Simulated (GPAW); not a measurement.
# BaZrO3 (Pm-3m) in GPAW: further runs, part 3 of 3

GPAW 26.7.0.

### Step 4. Single point, TB-mBJ

Input file run.py:

```python
from ase import Atoms
from ase.dft.bandgap import bandgap
from ase.io import write
from gpaw import GPAW, PW

atoms = Atoms(['Ba', 'Zr', 'O', 'O', 'O'],
              cell=[[4.19134, 0.0, 0.0],
                    [0.0, 4.19134, 0.0],
                    [0.0, 0.0, 4.19134]],
              scaled_positions=[[0.0, 0.0, 0.0],
                                [0.5, 0.5, 0.5],
                                [0.5, 0.5, 0.0],
                                [0.5, 0.0, 0.5],
                                [0.0, 0.5, 0.5]],
              pbc=True)

calc = GPAW(mode=PW(800),
            xc='TB09',
            kpts={'size': (6, 6, 6), 'gamma': True},
            occupations={'name': 'fermi-dirac', 'width': 0.05},
            nbands=36,
            convergence={'density': 1e-05, 'energy': 1e-05},
            eigensolver='cg',
            maxiter=150,
            txt='gpaw.txt')
atoms.calc = calc
energy = atoms.get_potential_energy()
calc.write('gs.gpw')
write('result.traj', atoms)
print('Fermi level:', round(calc.get_fermi_level(), 4), 'eV')
print(f'Gap: {bandgap(calc)[0]:.4f} eV, direct: {bandgap(calc, direct=True)[0]:.4f} eV')
```

Potentials or basis: GPAW PAW data sets for LDA (gpaw-data 1.2.1), pw.

The run is started by

```
OMP_NUM_THREADS=1 python run.py
```

gpaw.txt:

```text
___ ___ ___ _ _ _
 |   |   |_  | | | |
 | | | | | . | | | |
 |__ |  _|___|_____|  26.7.0
 |___|_|

Input parameters:
  convergence: {density: 1e-05,
                energy: 1e-05}
  eigensolver: cg
  kpts: {gamma: True,
         size: (6, 6, 6)}
  maxiter: 150
  mode: {ecut: 800.0,
         name: pw}
  nbands: 36
  occupations: {name: fermi-dirac,
                width: 0.05}
  xc: TB09

System changes: positions, numbers, cell, pbc, initial_charges, initial_magmoms

Initialize ...

species:
  Ba:
    name:    Barium
    Z:       56.0
    valence: 10
    core:    46
    charge:  0.0  # [|e|]
    compensation charges:
      type: gauss
      rc: 0.37  # [Å]
      lmax: 2
    cutoffs:
      filter: 2.06  # [Å]
      core: 2.33  # [Å]
    projectors
    | kind |    occ | energy [eV] | rcut [Å] |
    |------|--------|-------------|----------|
    |   5s |  2.000 |     -33.774 |    1.164 |
    |   6s |  2.000 |      -3.346 |    1.164 |
    |   5p |  6.000 |     -18.813 |    1.164 |
    |    p |        |       0.000 |    1.164 |
    |    d |        |       0.000 |    1.164 |
    |    d |        |      27.211 |    1.164 |

    Using partial waves for Ba as LCAO basis

  Zr:
    name:    Zirconium
    Z:       40.0
    valence: 12
    core:    28
    charge:  0.0  # [|e|]
    compensation charges:
      type: gauss
      rc: 0.40  # [Å]
      lmax: 2
    cutoffs:
      filter: 2.39  # [Å]
      core: 1.59  # [Å]
    projectors
    | kind |    occ | energy [eV] | rcut [Å] |
    |------|--------|-------------|----------|
    |   4s |  2.000 |     -54.491 |    1.323 |
    |   5s |  2.000 |      -4.587 |    1.323 |
    |   4p |  6.000 |     -32.510 |    1.334 |
    |   5p |  0.000 |      -1.548 |    1.334 |
    |   4d |  2.000 |      -3.736 |    1.244 |
    |    d |        |      23.475 |    1.244 |

    Using partial waves for Zr as LCAO basis

  O:
    name:    Oxygen
    Z:       8.0
    valence: 6
    core:    2
    charge:  0.0  # [|e|]
    compensation charges:
      type: gauss
      rc: 0.21  # [Å]
      lmax: 2
    cutoffs:
      filter: 1.17  # [Å]
      core: 0.83  # [Å]
    projectors
    | kind |    occ | energy [eV] | rcut [Å] |
    |------|--------|-------------|----------|
    |   2s |  2.000 |     -23.752 |    0.688 |
    |   2p |  4.000 |      -9.195 |    0.598 |
    |    s |        |       3.459 |    0.688 |
    |    p |        |      18.016 |    0.598 |
    |    d |        |       0.000 |    0.619 |

    Using partial waves for O as LCAO basis

Reference energy: -324978.060453  # eV

Spin-paired calculation

Convergence criteria:
 Maximum [total energy] change in last 3 cyles: 1e-05 eV / valence electron
 Maximum integral of absolute [dens]ity change: 1e-05 electrons / valence electron
 Maximum integral of absolute [eigenst]ate change: 4e-08 eV^2 / valence electron
 Maximum number of scf [iter]ations: 150
 (Square brackets indicate name in SCF output, whereas a 'c' in
 the SCF output indicates the quantity has converged.)

Symmetries present (total): 48

  ( 1  0  0)  ( 1  0  0)  ( 1  0  0)  ( 1  0  0)  ( 1  0  0)  ( 1  0  0)
  ( 0  1  0)  ( 0  1  0)  ( 0  0  1)  ( 0  0  1)  ( 0  0 -1)  ( 0  0 -1)
  ( 0  0  1)  ( 0  0 -1)  ( 0  1  0)  ( 0 -1  0)  ( 0  1  0)  ( 0 -1  0)

  ( 1  0  0)  ( 1  0  0)  ( 0  1  0)  ( 0  1  0)  ( 0  1  0)  ( 0  1  0)
  ( 0 -1  0)  ( 0 -1  0)  ( 1  0  0)  ( 1  0  0)  ( 0  0  1)  ( 0  0  1)
  ( 0  0  1)  ( 0  0 -1)  ( 0  0  1)  ( 0  0 -1)  ( 1  0  0)  (-1  0  0)

  ( 0  1  0)  ( 0  1  0)  ( 0  1  0)  ( 0  1  0)  ( 0  0  1)  ( 0  0  1)
  ( 0  0 -1)  ( 0  0 -1)  (-1  0  0)  (-1  0  0)  ( 1  0  0)  ( 1  0  0)
  ( 1  0  0)  (-1  0  0)  ( 0  0  1)  ( 0  0 -1)  ( 0  1  0)  ( 0 -1  0)

  ( 0  0  1)  ( 0  0  1)  ( 0  0  1)  ( 0  0  1)  ( 0  0  1)  ( 0  0  1)
  ( 0  1  0)  ( 0  1  0)  ( 0 -1  0)  ( 0 -1  0)  (-1  0  0)  (-1  0  0)
  ( 1  0  0)  (-1  0  0)  ( 1  0  0)  (-1  0  0)  ( 0  1  0)  ( 0 -1  0)

  ( 0  0 -1)  ( 0  0 -1)  ( 0  0 -1)  ( 0  0 -1)  ( 0  0 -1)  ( 0  0 -1)
  ( 1  0  0)  ( 1  0  0)  ( 0  1  0)  ( 0  1  0)  ( 0 -1  0)  ( 0 -1  0)
  ( 0  1  0)  ( 0 -1  0)  ( 1  0  0)  (-1  0  0)  ( 1  0  0)  (-1  0  0)

  ( 0  0 -1)  ( 0  0 -1)  ( 0 -1  0)  ( 0 -1  0)  ( 0 -1  0)  ( 0 -1  0)
  (-1  0  0)  (-1  0  0)  ( 1  0  0)  ( 1  0  0)  ( 0  0  1)  ( 0  0  1)
  ( 0  1  0)  ( 0 -1  0)  ( 0  0  1)  ( 0  0 -1)  ( 1  0  0)  (-1  0  0)

  ( 0 -1  0)  ( 0 -1  0)  ( 0 -1  0)  ( 0 -1  0)  (-1  0  0)  (-1  0  0)
  ( 0  0 -1)  ( 0  0 -1)  (-1  0  0)  (-1  0  0)  ( 0  1  0)  ( 0  1  0)
  ( 1  0  0)  (-1  0  0)  ( 0  0  1)  ( 0  0 -1)  ( 0  0  1)  ( 0  0 -1)

  (-1  0  0)  (-1  0  0)  (-1  0  0)  (-1  0  0)  (-1  0  0)  (-1  0  0)
  ( 0  0  1)  ( 0  0  1)  ( 0  0 -1)  ( 0  0 -1)  ( 0 -1  0)  ( 0 -1  0)
  ( 0  1  0)  ( 0 -1  0)  ( 0  1  0)  ( 0 -1  0)  ( 0  0  1)  ( 0  0 -1)

216 k-points: 6 x 6 x 6 Monkhorst-Pack grid + [1/12,1/12,1/12]
20 k-points in the irreducible part of the Brillouin zone
       k-points in crystal coordinates                weights
   0:     0.00000000    0.00000000    0.00000000          1/216
   1:     0.16666667    0.00000000    0.00000000          6/216
   2:     0.16666667    0.16666667    0.00000000         12/216
   3:     0.16666667    0.16666667    0.16666667          8/216
   4:     0.33333333    0.00000000    0.00000000          6/216
   5:     0.33333333    0.16666667    0.00000000         24/216
   6:     0.33333333    0.16666667    0.16666667         24/216
   7:     0.33333333    0.33333333    0.00000000         12/216
   8:     0.33333333    0.33333333    0.16666667         24/216
   9:     0.33333333    0.33333333    0.33333333          8/216
          ...
  19:     0.50000000    0.50000000    0.50000000          1/216

Wave functions: Plane wave expansion
  Cutoff energy: 800.000 eV
  Number of coefficients (min, max): 3724, 3840
  Pulay-stress correction: 0.000000 eV/Ang^3 (de/decut=0.000000)
  Using FFTW library
  ScaLapack parameters: grid=1x1, blocksize=None
  Wavefunction extrapolation:
    Improved wavefunction reuse through dual PAW basis

Occupation numbers: Fermi-Dirac:
  width: 0.0500  # eV

Eigensolver
   CG(niter=4, rtol=3.0e-01)

Densities:
  Coarse grid: 28*28*28 grid
  Fine grid: 56*56*56 grid
  Total Charge: 0.000000

Density mixing:
  Method: separate
  Backend: msr1
  Linear mixing parameter: 0.05
  old densities: 10
  Width of damping distribution: 1.1
  Damping of long wavelength oscillations: 20

Hamiltonian:
  XC and Coulomb potentials evaluated on a 56*56*56 grid
  Using the TB09 Exchange-Correlation functional
  External potential:
    NoExternalPotential

XC parameters: TB09 with 2 nearest neighbor stencil

Number of atoms: 5
Number of atomic orbitals: 30
Number of bands in calculation: 36
Number of valence electrons: 40
Bands to converge: occupied

... initialized

Initializing position-dependent things.

Density initialized from atomic densities
Creating initial wave functions:
  30 bands from LCAO basis set
  6 bands from random numbers

    .---------.
   /|         |
  / |         |
 *  |         |
 | O|  Zr     |
 |  .---------.
 | /  OO     /
 |/         /
 Ba--------*

Atomic positions and initial magnetic moments

Positions:
   0 Ba     0.000000    0.000000    0.000000    ( 0.0000,  0.0000,  0.0000)
   1 Zr     2.095670    2.095670    2.095670    ( 0.0000,  0.0000,  0.0000)
   2 O      2.095670    2.095670    0.000000    ( 0.0000,  0.0000,  0.0000)
   3 O      2.095670    0.000000    2.095670    ( 0.0000,  0.0000,  0.0000)
   4 O      0.000000    2.095670    2.095670    ( 0.0000,  0.0000,  0.0000)

Unit cell:
           periodic     x           y           z      points  spacing
  1. axis:    yes    4.191340    0.000000    0.000000    28     0.1497
  2. axis:    yes    0.000000    4.191340    0.000000    28     0.1497
  3. axis:    yes    0.000000    0.000000    4.191340    28     0.1497

  Lengths:   4.191340   4.191340   4.191340
  Angles:   90.000000  90.000000  90.000000

Effective grid spacing dv^(1/3) = 0.1497

iter:   1  8798.007282
iter:   2  8815.441244   +1.36  -0.85
iter:   3  8815.089534   +0.35  -1.02
iter:   4  8822.163242   +0.08  -1.07
iter:   5  8823.374079   -0.65  -1.36
iter:   6  8829.820962   -0.36  -1.42
iter:   7  8825.949524   -0.47  -1.58
iter:   8  8826.917942   -0.47  -1.58
iter:   9  8826.886286   -0.66  -2.18
iter:  10  8826.886400   -1.39  -2.10
iter:  11  8828.371913   -0.90  -2.35
[... 23 lines left out ...]
iter:  35  8828.999096   -4.76  -3.82
iter:  36  8828.988054   -4.75  -3.88
iter:  37  8828.976961   -5.18  -4.07
iter:  38  8829.000299   -5.51  -4.04
iter:  39  8828.979820   -5.52  -4.09
iter:  40  8828.992537   -5.46  -4.06
iter:  41  8828.985911   -5.51  -4.37
iter:  42  8828.992558   -5.91  -4.35
iter:  43  8828.989042   -6.10  -4.63
iter:  44  8828.991421   -6.39  -4.66
iter:  45  8828.990345   -6.65  -5.04c
iter:  46  8828.991140   -7.02  -5.02c
iter:  47  8828.990742   -7.35  -5.58c
iter:  48  8828.990942c  -7.64c -5.50c

Converged after 48 iterations.

Dipole moment: (-0.000000, -0.000000, -0.000000) |e|*Ang

Energy contributions relative to reference atoms: (reference = -324978.060453)

Kinetic:        -12.542628
Potential:      +18.808799
External:        +0.000000
XC:            +8825.931162
Entropy (-ST):   -0.000000
Local:           -3.206391
SIC:             +0.000000
--------------------------
Free energy:   +8828.990942
Extrapolated:  +8828.990942

Showing only first 2 kpts
 Kpt  Band  Eigenvalues  Occupancy
  0    18      7.30181    2.00000
  0    19      7.30181    2.00000
  0    20     11.73924    0.00000
  0    21     11.73924    0.00000

  1    18      7.21805    2.00000
  1    19      7.21805    2.00000
  1    20     11.82314    0.00000
  1    21     12.26212    0.00000

Fermi level: 9.35338

Gap: 4.147 eV
Transition (v -> c):
  (s=0, k=19, n=19, [0.50, 0.50, 0.50]) -> (s=0, k=0, n=20, [0.00, 0.00, 0.00])
Direct/indirect transitions are different
Direct gap: 4.437 eV
Transition at: (s=0, k=0, n=19, [0.00, 0.00, 0.00])
Writing to gs.gpw (mode='')
```

It took 4.8 min on 1 thread of Arm Neoverse V2, shared host; peak memory 0.46 GiB.

What came out:

```
Band gap on the k mesh : 4.15 eV, indirect (least direct gap 4.44 eV)
```

Levels at points of the mesh, in eV from the valence-band top:
```tsv
k point	band 18	band 19	band 20	band 21	band 22	band 23
(0.00, 0.00, 0.00)	-0.29	-0.29	-0.29	4.15	4.15	4.15
(0.50, 0.00, 0.00)	-1.39	-0.53	-0.53	4.53	6.36	6.36
(0.50, 0.50, 0.00)	-0.83	-0.83	-0.06	6.34	6.34	7.21
(0.50, 0.50, 0.50)	0.00	0.00	0.00	6.91	6.91	6.91
```

Caveat: a model potential gives levels but no total energy; the PAW data sets were made with another functional, which shifts forces and pressure a little; spin-orbit coupling is left out, which moves the levels of the heavy elements.

### Step 5. Band structure, LDA

run.py, as its differences from that of step 4:

```diff
@@ -3,2 +3,3 @@
 from ase.io import write
+from ase.units import GPa
 from gpaw import GPAW, PW
@@ -17,3 +18,3 @@
 calc = GPAW(mode=PW(800),
-            xc='TB09',
+            xc='LDA',
             kpts={'size': (6, 6, 6), 'gamma': True},
@@ -22,3 +23,2 @@
             convergence={'density': 1e-05, 'energy': 1e-05},
-            eigensolver='cg',
             maxiter=150,
@@ -27,5 +27,18 @@
 energy = atoms.get_potential_energy()
+forces = atoms.get_forces()
+stress = atoms.get_stress()
 calc.write('gs.gpw')
 write('result.traj', atoms)
+print(f'Energy: {energy:.6f} eV')
+print('Forces (eV/A):')
+print(forces.round(4))
+print('Stress (GPa):', (stress / GPa).round(3))
 print('Fermi level:', round(calc.get_fermi_level(), 4), 'eV')
 print(f'Gap: {bandgap(calc)[0]:.4f} eV, direct: {bandgap(calc, direct=True)[0]:.4f} eV')
+
+path = atoms.cell.bandpath('GXMGRX,MR', npoints=60, eps=1e-4)
+bs_calc = calc.fixed_density(kpts=path, symmetry='off', nbands=54,
+                             convergence={'bands': 'CBM+6.0', 'eigenstates': 1e-6}, txt='bands.txt')
+bs = bs_calc.band_structure()
+bs.write('bs.json')
+print(f'Gap on the path: {bandgap(bs_calc)[0]:.4f} eV')
```

Potentials or basis: the program's PAW data sets (release 1.2.1) made for this functional, pw.

The run is started by

```
OMP_NUM_THREADS=1 python run.py
```

Wall time 2.6 min (1 thread of Arm Neoverse V2, shared host); peak memory 0.54 GiB.

It converged, with:

* Free energy: -45.5283 eV
* Pressure: -5.9 GPa
* Band gap on the k mesh: 3.09 eV, indirect (least direct gap 3.31 eV)
* Band gap along the path: 3.09 eV, indirect (least direct gap 3.31 eV)

Levels at the corners of the path, in eV from the valence-band top:
```tsv
point	band 18	band 19	band 20	band 21	band 22	band 23
Γ	-0.22	-0.22	-0.22	3.09	3.09	3.09
X	-1.72	-0.45	-0.45	3.53	5.66	5.66
M	-0.93	-0.79	-0.07	5.64	5.64	6.42
Γ	-0.22	-0.22	-0.22	3.09	3.09	3.09
R	0.00	0.00	0.00	5.95	5.95	5.95
X	-1.72	-0.45	-0.45	3.53	5.66	5.66
M	-0.93	-0.79	-0.07	5.64	5.64	6.42
R	0.00	0.00	0.00	5.95	5.95	5.95
```

Caveat: spin-orbit coupling is left out, which moves the levels of the heavy elements.

### Step 6. Overview

| task | level | potentials or basis | band path | band points | gap on the mesh (eV) | pressure (GPa) |
| --- | --- | --- | --- | --- | --- | --- |
| band structure | r2SCAN | GPAW PAW data sets (gpaw-data 1.2.1), pw | GXMGRX,MR | 60 | 3.73 | 1.4 |
| equation of state | r2SCAN | GPAW PAW data sets (gpaw-data 1.2.1), pw | - | - | - | - |
| single point | TB-mBJ | GPAW PAW data sets for LDA (gpaw-data 1.2.1), pw | - | - | 4.15 | - |
| band structure | LDA | the program's PAW data sets (release 1.2.1) made for this functional, pw | GXMGRX,MR | 60 | 3.09 | -5.9 |

Alike in all rows: no spin polarisation; cell as given; k mesh 6 × 6 × 6; cutoff (eV) 800; smearing fermi-dirac 0.05 eV.

Caveats: the PAW data sets were made with another functional, which shifts forces and pressure a little (some runs); spin-orbit coupling is left out, which moves the levels of the heavy elements (some runs); a model potential gives levels but no total energy (some runs).

Absolute energies hang on the potentials; compare differences alone.
